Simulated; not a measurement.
# Li2CuO2 (Immm): one cell, many starting occupations (series 2)

Aim: start the open shells of Li2CuO2 (Immm) from different occupation matrices at one fixed cell, and see in which states the SCF ends. Cell and atoms stay fixed.

Method: DFT PBE+U (U = 8 eV, J = 0.5 eV on Cu d), plane waves, PAW.

## 1. Starting point

It takes space group Immm (No. 71, orthorhombic). Conventional cell: a = 2.860 Å, b = 3.654 Å, c = 9.377 Å, α = 90.00°, β = 90.00°, γ = 90.00°. Around Li (site symmetry mm2) lie 4 O at 1.94 to 1.97 Å. Cu (site symmetry mmm) is surrounded by 4 O at 1.96 Å. Around O (site symmetry mm2) lie 4 Li at 1.94 to 1.97 Å and 2 Cu at 1.96 Å.

As a file:

```cif
data_structure
_symmetry_space_group_name_H-M 'Immm'
_symmetry_Int_Tables_number 71
_cell_length_a 2.8602
_cell_length_b 3.6545
_cell_length_c 9.3774
_cell_angle_alpha 90.000
_cell_angle_beta 90.000
_cell_angle_gamma 90.000
_cell_volume 98.02
loop_
_atom_site_label
_atom_site_type_symbol
_atom_site_symmetry_multiplicity
_atom_site_Wyckoff_symbol
_atom_site_fract_x
_atom_site_fract_y
_atom_site_fract_z
_atom_site_occupancy
Li1 Li 4 j 0.50000 0.00000 0.78690 1
Cu1 Cu 2 d 0.00000 0.50000 0.00000 1
O1 O 4 i 0.50000 0.50000 0.85770 1
```

Magnetic order typed: ferromagnetic.

The runs: random orbitals: single harmonics, second filling; random orbitals: fully mixed, first filling; random orbitals: single harmonics, first filling; random orbitals: fully mixed, one electron more; random orbitals: drawn by pairs, first filling.

An earlier series on this cell reached its lowest free state from «random orbitals: single harmonics, first filling», perhaps among other starts.

## 2. Random orbitals: single harmonics, second filling

input.yaml

```yaml
crystal:
  lattice:
    - [-1.43011015, 1.82724019, 4.6887005]
    - [1.43011015, -1.82724019, 4.6887005]
    - [1.43011015, 1.82724019, -4.6887005]
  atoms:
    - { symbol: Li, position: [0.7869, 0.2869, 0.5] }
    - { symbol: Li, position: [0.2131, 0.7131, 0.5] }
    - { symbol: Cu, position: [0.5, 0.0, 0.5], spin: 1.0, spin_axis: [1.0, 0.0, 0.0] }
    - { symbol: O, position: [0.3577, 0.3577, 0.0] }
    - { symbol: O, position: [0.6423, 0.6423, 0.0] }
basis:
  ecutwfc: 420
  ecutrho_ratio: 4
kpoints:
  mp_grid: { grid: [8, 8, 8] }
hamiltonian:
  xc: pbe
  hubbard:
    sites:
      - { site: 2, l: d, u: 8.0, j: 0.5, starting_ns: [{ occupation_matrix: s2 }] }
    occupation_matrices:
      s2:
        spinor_matrix:
          - [[0.495, 0.0], [0.0, 0.0], [0.0, 0.0], [0.0, 0.0], [0.0, 0.0], [0.475, 0.0], [0.0, 0.0], [0.0, 0.0], [0.0, 0.0], [0.0, 0.0]]
          - [[0.0, 0.0], [0.97, 0.0], [0.0, 0.0], [0.0, 0.0], [0.0, 0.0], [0.0, 0.0], [0.0, 0.0], [0.0, 0.0], [0.0, 0.0], [0.0, 0.0]]
          - [[0.0, 0.0], [0.0, 0.0], [0.97, 0.0], [0.0, 0.0], [0.0, 0.0], [0.0, 0.0], [0.0, 0.0], [0.0, 0.0], [0.0, 0.0], [0.0, 0.0]]
          - [[0.0, 0.0], [0.0, 0.0], [0.0, 0.0], [0.97, 0.0], [0.0, 0.0], [0.0, 0.0], [0.0, 0.0], [0.0, 0.0], [0.0, 0.0], [0.0, 0.0]]
          - [[0.0, 0.0], [0.0, 0.0], [0.0, 0.0], [0.0, 0.0], [0.97, 0.0], [0.0, 0.0], [0.0, 0.0], [0.0, 0.0], [0.0, 0.0], [0.0, 0.0]]
          - [[0.475, 0.0], [0.0, 0.0], [0.0, 0.0], [0.0, 0.0], [0.0, 0.0], [0.495, 0.0], [0.0, 0.0], [0.0, 0.0], [0.0, 0.0], [0.0, 0.0]]
          - [[0.0, 0.0], [0.0, 0.0], [0.0, 0.0], [0.0, 0.0], [0.0, 0.0], [0.0, 0.0], [0.97, 0.0], [0.0, 0.0], [0.0, 0.0], [0.0, 0.0]]
          - [[0.0, 0.0], [0.0, 0.0], [0.0, 0.0], [0.0, 0.0], [0.0, 0.0], [0.0, 0.0], [0.0, 0.0], [0.97, 0.0], [0.0, 0.0], [0.0, 0.0]]
          - [[0.0, 0.0], [0.0, 0.0], [0.0, 0.0], [0.0, 0.0], [0.0, 0.0], [0.0, 0.0], [0.0, 0.0], [0.0, 0.0], [0.97, 0.0], [0.0, 0.0]]
          - [[0.0, 0.0], [0.0, 0.0], [0.0, 0.0], [0.0, 0.0], [0.0, 0.0], [0.0, 0.0], [0.0, 0.0], [0.0, 0.0], [0.0, 0.0], [0.97, 0.0]]
    ns_hold: { iters: 12 }
scf:
  occupations: { method: gaussian, width: 0.05 }
  lower_state_search: "off"
  max_iter: 150
output:
  forces: true
  stress: true
  eigenvalues: true
  populations: true
  hubbard: { sites: [{ site: 2, l: d }] }
magnetization:
  noncollinear: true
  spin_orbit: true
```

The typed matrices put 0.97 on the chosen orbitals and 0.02 on the others, and are held for 12 cycles. This run includes spin–orbit coupling.

Run with:

```console
dft run input.yaml --threads 4 --pin off --max-ram 6144MiB --backend cpu --events-out ev --progress --plain --runs-dir out
```

The log of the run:

```text
Warning: output.stress: scf.convergence.dr2_threshold = 1e-7 eV (the SCF's general default) is looser than the 5e-10 eV advised for a printed stress (1e-10 eV for each atom of the cell: 5). What an SCF threshold leaves in a stress goes as its square root, and in the free energy as the threshold itself, and one threshold admits the most on a small cell: of the crystals measured, under no hybrid functional and no lock of the moments, on runs that ended without the residual-converged pass, on stresses that held no estimate of that error, the worst erred by over 100 MPa in a component at 1e-7 eV an atom and by under 5 at 1e-10. Set scf.convergence.dr2_threshold to 5e-10 eV or tighter. The threshold is an SCF's pass mark: one that does not reach it within its budget of iterations ends unconverged, or closes short of it on a stop that the run arms, and scf.convergence.dr2_threshold's page says what that costs each kind of run
Warning: RAYON_NUM_THREADS=4 ignored (pool sized by the plan → 4); use --threads N
basis.fft_grid_basis auto: the FFT boxes are laid along the combinations [[1, 0, 1], [0, 1, 1], [0, 0, 1]] of the cell's own vectors, 3.654, 2.860 and 5.231 Å long. The dense box has 25×20×36 points. Along the cell's own vectors, as sized, it would have 36×36×36, 2.59 times as many. Of the 4 symmetry operations that the crystal satisfies within crystal.symmetry.tolerance (time reversal apart; of a slab, those that keep its plane) the dense box along the cell's own vectors carries 4, and the one as laid loses 2 of those. basis.fft_grid_basis: typed keeps the cell's own vectors: state it where this run's energies or levels are differenced outside the engine with another run's, or held beside a run that keeps those vectors.
Li: projections on atomic orbitals take those of the free atom 1s2 2s1, of charge +0.00 (hamiltonian.pseudopotentials.projection_atoms); the dataset's partial waves leave at most 7.1e-14 of an orbital's norm unspanned inside its sphere
Cu: projections on atomic orbitals take those of the free atom [Ne] 3s2 3p6 3d10 4s1, of charge +0.00 (hamiltonian.pseudopotentials.projection_atoms); the dataset's partial waves leave at most 2.0e-9 of an orbital's norm unspanned inside its sphere
O: projections on atomic orbitals take those of the free atom [He] 2s2 2p4, of charge +0.00 (hamiltonian.pseudopotentials.projection_atoms); the dataset's partial waves leave at most 1.5e-11 of an orbital's norm unspanned inside its sphere
Engine: dft, x86_64-unknown-linux-gnu
Pseudopotentials: kind: paw_fr
Pseudopotential: Li, paw_fr, valence charge 3, recommended cutoff 420 eV (normal), Li.paw#standard-fr
Pseudopotential: Cu, paw_fr, valence charge 19, recommended cutoff 420 eV (normal), Cu.paw#standard-fr
Pseudopotential: O, paw_fr, valence charge 6, recommended cutoff 420 eV (normal), O.paw#standard-fr
Functional definition: PBE
  parameter kappa = 0.804
  parameter beta = 0.06672455060314922
  exchange = pbe_x(kappa = kappa, mu = beta*pi^2/3)
  correlation = pbe_c(beta = beta)
Crystal: 5 atoms, lattice volume = 49.009 Å³
Basis set: ecut = 420 eV, 949 PW (Γ), FFT grids on a1+a3, a2+a3, a3, exchange–correlation on 50×40×72 points (8 copies of the dense FFT grid, shifted against one another)
Bands: 48, of which v1, the nominal top of the filled ones, is band 37 counted from 1 (36 counted from 0)
Symmetry: 4 space group operations + 4 with time reversal
Magnetic group: BNS 71.536 (UNI 634), of the structure as read, at distance tolerance 3.7e-5 Å
k-points: 95 of 512 (time reversal used)
Projection manifold: j_resolved (fully-relativistic pseudo-atomic orbitals)
Non-local potential: Li, projectors of the file, l = 0: 3, l = 1: 4, l = 2: 2
Non-local potential: Cu, projectors of the file, l = 0: 3, l = 1: 4, l = 2: 6, l = 3: 2
Non-local potential: O, projectors of the file, l = 0: 2, l = 1: 4, l = 2: 2
PAW form: soft (Blöchl's): semilocal exchange-correlation on the pseudo side does not see the compensation charge
PAW one-centre angular grid: Li, 110 points (default); XC on 64 Gauss nodes
PAW one-centre angular grid: Cu, 590 points (default); XC on 64 Gauss nodes
PAW one-centre angular grid: O, 110 points (default); XC on 64 Gauss nodes
Initial density: superposition of atomic densities (chi_scale 0.1, normalization cell, long waves kept (reshape's long-wave potential 0.11 eV rms))
Starting moments: Σ|m| = 1 μB on 1 of 5 sites
Initial wavefunctions: pseudopotential atomic-orbital guess
Functional: x = pbe(κ = 0.804, μ = 0.2195149727645171), c = pbe(β = 0.06672455060314922)
SCF iter   1: F=—  HF=-8169.291648 eV  |F-HF|=—  |Δ(HF+E_count)|=         —  Δρ=7.44e-2  dr2=3.95e0  dr2_m=2.54e-1  ethr=3.10e-3  |M|=9.99e-1 ∫|m|=1.01e0 μB  |m|>n=0.0e0 m-floor=0.0e0 τ_xc=1.8e-16 mc-row=0.0e0  β_m=1.00  ⟨swp⟩=7.5  Hψ=21803  notcnv=0  defer=131
preconditioner: auto → none  [insulator: Δε(μ)=1.185 eV  Ē_g=14.214 eV  σ=0.050 eV  W_gap=1.00  n_scr=10 (ndim 8)  ℏωp=26.5 eV  f_vac=0.000  D(μ)=0.00/eV (n_scr^D=0)  ε∞_Penn≈4.5]
SCF iter   2: F=—  HF=-8168.333090 eV  |F-HF|=—  |Δ(HF+E_count)|=   9.59e-1  Δρ=4.68e-2  dr2=6.34e-1  dr2_m=5.09e-3  ethr=3.10e-3  |M|=9.91e-1 ∫|m|=1.01e0 μB  |m|>n=0.0e0 m-floor=0.0e0 τ_xc=4.6e-4 mc-row=0.0e0  β_m=0.30  ⟨swp⟩=2.8  Hψ=7356  notcnv=0  defer=406
preconditioner: auto → Kerker (q_TF=auto, 2.603 Å⁻¹)  [metal: Δε(μ)=0.011 eV  Ē_g=14.180 eV  σ=0.050 eV  W_gap=0.12  n_scr=10 (ndim 8)  ℏωp=26.5 eV  f_vac=0.003  D(μ)=0.84/eV (n_scr^D=2)]
spin=Noncollinear: Kerker preconditioning applied to the charge; magnetization (m_x, m_y, m_z) channels mix plain (no charge-response kernel on spin).
SCF iter   3: F=—  HF=-8168.361028 eV  |F-HF|=—  |Δ(HF+E_count)|=   2.79e-2  Δρ=2.82e-2  dr2=1.87e-1  dr2_m=2.17e-3  ethr=1.71e-3  |M|=9.92e-1 ∫|m|=1.01e0 μB  |m|>n=0.0e0 m-floor=0.0e0 τ_xc=8.8e-4 mc-row=0.0e0  β_m=0.30  ⟨swp⟩=2.1  Hψ=7578  notcnv=0  defer=404
SCF iter   4: F=—  HF=-8168.473432 eV  |F-HF|=—  |Δ(HF+E_count)|=   1.12e-1  Δρ=1.23e-2  dr2=4.39e-2  dr2_m=8.98e-4  ethr=5.07e-4  |M|=9.93e-1 ∫|m|=1.01e0 μB  |m|>n=0.0e0 m-floor=0.0e0 τ_xc=1.1e-3 mc-row=0.0e0  β_m=1.00  ⟨swp⟩=2.7  Hψ=6993  notcnv=0  defer=404
SCF iter   5: F=—  HF=-8168.523549 eV  |F-HF|=—  |Δ(HF+E_count)|=   5.01e-2  Δρ=4.53e-3  dr2=1.12e-2  dr2_m=9.28e-5  ethr=1.19e-4  |M|=9.94e-1 ∫|m|=1.01e0 μB  |m|>n=0.0e0 m-floor=0.0e0 τ_xc=1.4e-3 mc-row=0.0e0  β_m=1.00  ⟨swp⟩=2.2  Hψ=8030  notcnv=0  defer=376
SCF iter   6: F=—  HF=-8168.536603 eV  |F-HF|=—  |Δ(HF+E_count)|=   1.31e-2  Δρ=1.52e-3  dr2=1.37e-3  dr2_m=2.52e-5  ethr=3.02e-5  |M|=9.94e-1 ∫|m|=1.01e0 μB  |m|>n=0.0e0 m-floor=0.0e0 τ_xc=1.6e-3 mc-row=0.0e0  β_m=1.00  ⟨swp⟩=2.0  Hψ=5993  notcnv=0  defer=376
SCF iter   7: F=—  HF=-8168.544456 eV  |F-HF|=—  |Δ(HF+E_count)|=   7.85e-3  Δρ=1.47e-3  dr2=4.91e-4  dr2_m=1.10e-5  ethr=3.72e-6  |M|=9.94e-1 ∫|m|=1.01e0 μB  |m|>n=0.0e0 m-floor=0.0e0 τ_xc=1.7e-3 mc-row=0.0e0  β_m=0.30  ⟨swp⟩=2.0  Hψ=7308  notcnv=0  defer=376
Mixer restart at iter 7: flushing history
spin-set hold released at iteration 7 (site moments contracting): the magnetisation degrees of freedom join the quasi-Newton model from the next iteration; the mixer history was flushed
SCF iter   8: F=—  HF=-8168.548999 eV  |F-HF|=—  |Δ(HF+E_count)|=   4.54e-3  Δρ=1.18e-3  dr2=3.69e-4  dr2_m=7.07e-6  ethr=1.33e-6  |M|=9.94e-1 ∫|m|=1.01e0 μB  |m|>n=0.0e0 m-floor=0.0e0 τ_xc=1.8e-3 mc-row=0.0e0  β_m=0.65  ⟨swp⟩=2.0  Hψ=6079  notcnv=0  defer=376
SCF iter   9: F=—  HF=-8168.553708 eV  |F-HF|=—  |Δ(HF+E_count)|=   4.71e-3  Δρ=2.54e-4  dr2=4.02e-5  dr2_m=9.69e-7  ethr=9.97e-7  |M|=9.95e-1 ∫|m|=1.01e0 μB  |m|>n=0.0e0 m-floor=0.0e0 τ_xc=2.0e-3 mc-row=0.0e0  β_m=0.73  ⟨swp⟩=2.0  Hψ=7800  notcnv=0  defer=376
[... 39 lines left out ...]
SCF iter  48: F=—  HF=-8168.842440 eV  |F-HF|=—  |Δ(HF+E_count)|=   6.82e-2  Δρ=2.73e-2  dr2=2.95e-1  dr2_m=6.33e-2  ethr=5.97e-10  |M|=6.63e-1 ∫|m|=7.34e-1 μB  |m|>n=0.0e0 m-floor=0.0e0 τ_xc=4.1e-3 mc-row=0.0e0  β_m=0.61  ⟨swp⟩=5.0  Hψ=17959  notcnv=0  defer=401
SCF iter  49: F=—  HF=-8168.832529 eV  |F-HF|=—  |Δ(HF+E_count)|=   9.91e-3  Δρ=2.14e-2  dr2=1.47e-1  dr2_m=5.18e-2  ethr=5.97e-10  |M|=6.97e-1 ∫|m|=7.68e-1 μB  |m|>n=0.0e0 m-floor=0.0e0 τ_xc=3.9e-3 mc-row=0.0e0  β_m=0.32  ⟨swp⟩=4.3  Hψ=14693  notcnv=0  defer=401
SCF iter  50: F=—  HF=-8168.846532 eV  |F-HF|=—  |Δ(HF+E_count)|=   1.40e-2  Δρ=2.13e-2  dr2=1.74e-1  dr2_m=5.02e-2  ethr=5.97e-10  |M|=6.44e-1 ∫|m|=7.16e-1 μB  |m|>n=0.0e0 m-floor=0.0e0 τ_xc=3.7e-3 mc-row=0.0e0  ⟨swp⟩=8.4  Hψ=29049  notcnv=0
Mixer restart at iter 50: flushing history
iteration 50: the SCF's residuals had fallen too slowly under its mixing. It goes on by minimising its free energy, and can end on another state than longer mixing would; under `scf.algorithm: density_mixing` no SCF does so, but by `scf.convergence.dm_fallback`
SCF iter  51: F=—  HF=-8170.545843 eV  |F-HF|=—  |Δ(HF+E_count)|=    1.70e0  Δρ=6.29e-3  dr2=7.66e-3  dr2_m=4.48e-3  ethr=5.97e-10  |M|=9.97e-1 ∫|m|=1.06e0 μB  |m|>n=0.0e0 m-floor=0.0e0 τ_xc=7.7e-4 mc-row=0.0e0  ⟨swp⟩=5.6  Hψ=35214  notcnv=0
SCF iter  52: F=—  HF=-8170.551826 eV  |F-HF|=—  |Δ(HF+E_count)|=   5.98e-3  Δρ=1.65e-3  dr2=8.17e-4  dr2_m=5.09e-5  ethr=5.97e-10  |M|=9.95e-1 ∫|m|=1.08e0 μB  |m|>n=0.0e0 m-floor=0.0e0 τ_xc=1.1e-3 mc-row=0.0e0  ⟨swp⟩=5.1  Hψ=25471  notcnv=0
SCF iter  53: F=—  HF=-8170.551733 eV  |F-HF|=—  |Δ(HF+E_count)|=   9.38e-5  Δρ=1.25e-4  dr2=6.02e-6  dr2_m=4.89e-7  ethr=5.97e-10  |M|=9.95e-1 ∫|m|=1.08e0 μB  |m|>n=0.0e0 m-floor=0.0e0 τ_xc=1.2e-3 mc-row=0.0e0  ⟨swp⟩=4.1  Hψ=20234  notcnv=0
SCF iter  54: F=—  HF=-8170.551732 eV  |F-HF|=—  |Δ(HF+E_count)|=   1.71e-7  Δρ=2.94e-5  dr2=2.51e-7  dr2_m=3.60e-8  ethr=5.97e-10  |M|=9.94e-1 ∫|m|=1.08e0 μB  |m|>n=0.0e0 m-floor=0.0e0 τ_xc=1.3e-3 mc-row=0.0e0  ⟨swp⟩=2.7  Hψ=14826  notcnv=0
SCF iter  55: F=-8170.551732 eV  HF=-8170.551732 eV  |F-HF|=2.10e-8  |Δ(HF+E_count)|=   7.10e-8  Δρ=8.14e-6  dr2=1.62e-8  dr2_m=3.20e-9  ethr=2.70e-10  |M|=9.94e-1 ∫|m|=1.08e0 μB  |m|>n=0.0e0 m-floor=0.0e0 τ_xc=1.3e-3 mc-row=0.0e0  ⟨swp⟩=3.9  Hψ=16801  notcnv=0
SCF iter  56: F=-8170.551732 eV  HF=-8170.551732 eV  |F-HF|=2.10e-8  |Δ(HF+E_count)|=  9.09e-13  Δρ=8.14e-6  dr2=1.62e-8  dr2_m=3.20e-9  ethr=4.38e-11  |M|=9.94e-1 ∫|m|=1.08e0 μB  |m|>n=0.0e0 m-floor=0.0e0 τ_xc=1.3e-3 mc-row=0.0e0  ⟨swp⟩=2.0  Hψ=15890  notcnv=0
WARN: hamiltonian.hubbard: on 1 of 1 specified blocks the occupation matrix of this SCF's result fails the test of the specified filling. At site 2 (sites count from 0 in the list of atoms of the cell that this SCF solves) the least filled combination of the orbitals specified full has occupation 0.419, and the fullest combination of the orbitals specified empty has occupation 0.994; the filling counts as kept where the first is at least 0.75 and exceeds the second by more than 0.25. The state of this SCF's result may not hold the specified filling, though these bounds can also misjudge a state that does. This warning does not say which state is lower in energy, or whether the specified filling is a self-consistent state at all; see hamiltonian.hubbard.sites[].starting_ns, Limitations, and scf.initial_density.shell_occupations in the input reference
SCF 1 converged in 56 iterations: F = -8170.551732 eV  dr2 = 1.62e-8
SCF converged after 56 iterations
Magnetization: |M| = 0.9944 μB,  M = (-0.9944, -0.0000, -0.0000) μB
Absolute magnetization: 1.0684 μB (∫|m|, with the PAW one-centre terms)
  site 0: m = (-0.0048, +0.0000, -0.0000) μB, |m| = 0.0048 μB  (R = 0.80 Å)
  site 1: m = (-0.0048, +0.0000, -0.0000) μB, |m| = 0.0048 μB  (R = 0.80 Å)
  site 2: m = (-0.6194, +0.0000, -0.0000) μB, |m| = 0.6194 μB  (R = 0.81 Å)
  site 3: m = (-0.1672, -0.0000, +0.0000) μB, |m| = 0.1672 μB  (R = 0.80 Å)
  site 4: m = (-0.1672, +0.0000, -0.0000) μB, |m| = 0.1672 μB  (R = 0.80 Å)
Free energy (F): -8170.551732 eV
Harris-Foulkes:  -8170.551732 eV  (|F-HF|=2.10e-8)
Internal energy: -8170.551732 eV  (E = F + TS)
E sigma→0 (E₀):  -8170.551732 eV
Fermi energy:    7.113452 eV
--- Per-component energies (eV) ---
  E_band       = -733.573414
  E_kinetic    = 694.723509
  E_local      = -6640.471633  (includes V_loc(G=0)·N_el)
  E_nonlocal   = 417.808034
  E_hartree    = 2850.675557
  E_xc         = -259.665992
  E_vxc        = -332.908366  (∫ρ·V_xc dr)
  E_hubbard    = 1.109673  (on-site DFT+U / exact-exchange correction)
  E_vhub       = -32.888475  (the Hubbard potential's part of the band-sum identity)
  E_paw        = -2017.802518  (= ΣΔE_a)
  E_vpaw       = -541.183275  (= ΣTr[D̂ρ^β])
  E_aug_tail   = 0.005224  (compensation charges beyond the density's cutoff)
  E_ewald      = -3216.933584
  E_smearing   = -0.000000  (= −TS)
  E_closure    = 0.000000  (closes the sum)
  Σ components = -8170.551732   (vs F -8170.551732, Δ=0.00e0)
--- DFT+U+J on-site energies (Liechtenstein; fll double counting; per corrected site; eV) ---
  site 2 (l=d): U=8.0000  J=0.5000  Tr N=9.3621  E_int=305.599174  E_dc=304.489502  E_U=1.109673
--- Hubbard shell moments (per corrected site; Tr N, ν in electrons; μ in μ_B) ---
  shell 0: Tr N=9.3621  μ_S=(-0.5749, -0.0000, +0.0000)  μ_L=(-0.0288, -0.0000, +0.0000)  μ=(-0.6037, -0.0000, +0.0000)  ν=0.0522 along (-1.000, -0.000, +0.000)
--- Specified on-site occupations, and those of the state reported ---
  electrons in the specified blocks: 8.7500 specified, 9.3621 found
  site 2 (l=d): largest change of an orbital's occupation 0.9748; electrons 8.7500 specified, 9.3621 found; spectral distance 0.4042
--- Forces (eV/Å), atoms counted from 1 ---
  atom   1  Li    -0.00000000    -0.00000000     0.05816374
  atom   2  Li     0.00000000    -0.00000000    -0.05816374
  atom   3  Cu     0.00000000     0.00000000    -0.00000000
  atom   4  O     -0.00000000    -0.00000000    -0.47995202
  atom   5  O      0.00000000     0.00000000     0.47995202
  max |Σ_I F_I| component: 1.30e-18 eV/Å
--- Stress (GPa, compression-positive) ---
        6.162458      -0.000000       0.000000
       -0.000000       1.494454      -0.000000
        0.000000       0.000000       4.512427
  P = ⅓ Tr σ = 4.0564 GPa (40.564 kbar)
--- Band table (eV; the first three rows and the last of 95) ---
  k-point 0: bands = ["-106.1340", "-105.2954", "-64.9930", "-64.9087", "-62.5393", "-62.4631", "-61.9301", "-61.7952", "-37.3375", "-37.3297", "-37.1820", "-37.1750", "-11.5075", "-11.2323", "-10.5400", "-10.2437", "-1.5973", "-1.0437", "-0.9098", "0.0916", "0.3997", "0.6393", "0.8414", "1.0884", "1.2350", "2.7290", "3.0151", "3.0349", "4.0082", "4.0562", "4.1790", "4.1966", "4.8083", "4.8516", "5.1716", "5.1861", "5.9581", "8.2934", "8.9890", "9.1422", "12.5878", "12.6666", "16.8452", "16.8540", "17.2207", "17.3147", "18.3117", "18.4245"]
[... 3 lines left out ...]
Occupation matrices written to <dir>
--- Löwdin populations: 5 sites ---
  site symbol       q [e]
     0     Li      2.2844
     1     Li      2.2844
     2     Cu     17.9332
     3      O      7.1180
     4      O      7.1180
  spilling = 0.007080 (of n_electrons = 37.000000)
--- Occupation matrices: 1 shell (run DFT+U table (all-electron-ortho-atomic); ε = 8.40e-3) ---
  Cu2 d_3D: site group D2h (mmm)
  Cu2 d_3D spinor Tr n = 9.3621  λ = 0.417 0.978 0.981 0.994 0.998 0.998 0.999 0.999 0.999 0.999  [xz 1.00 E1/2g(1.00) | 2× x2-y2 0.85 E1/2g(1.00) | 7× xy 0.29 E1/2g(1.00)]
  specified occupation → Cu2 d_3D spinor: matrix, ‖Δ‖_F = 1.1224, Tr Δ = -0.6121, displaced = 0.8580, d_λ = 0.4042; orbital distance = 1.4125
  Tr n, λ and their labels are of the run-group-symmetrised matrices; stabiliser: 8 of 16 elements of G0×{1,Θ} (closed), max defect 2.4e-15 at τ = 1.8e-3
```

It took 55 s on 4 threads of AMD EPYC 9B45 (Zen 5), shared host; peak memory 1.6 GiB.

End state: a gap on the mesh of 1.22 eV, pressure 4.1 GPa, moments in spheres Cu3 (-0.62, 0.00, 0.00) μB, largest force component 0.48 eV/Å, 4 symmetry operations imposed. The program reports that the typed filling wasn't kept.

The shells' filling, with natural orbitals sorted by occupation:

| shell | channel | electrons | over 0.8 | 0.2 to 0.8 | under 0.2 |
| --- | --- | --- | --- | --- | --- |
| Cu 3d (atom 3) | both spins | 9.36 | 9 | 1 | 0 |

Spin moments on the atoms, as numbers:

| atom | x (μB) | y (μB) | z (μB) |
| --- | --- | --- | --- |
| Cu3 | -0.62 | 0.00 | 0.00 |
| O4 | -0.17 | 0.00 | 0.00 |
| O5 | -0.17 | 0.00 | 0.00 |

[end of part 1 of 3]
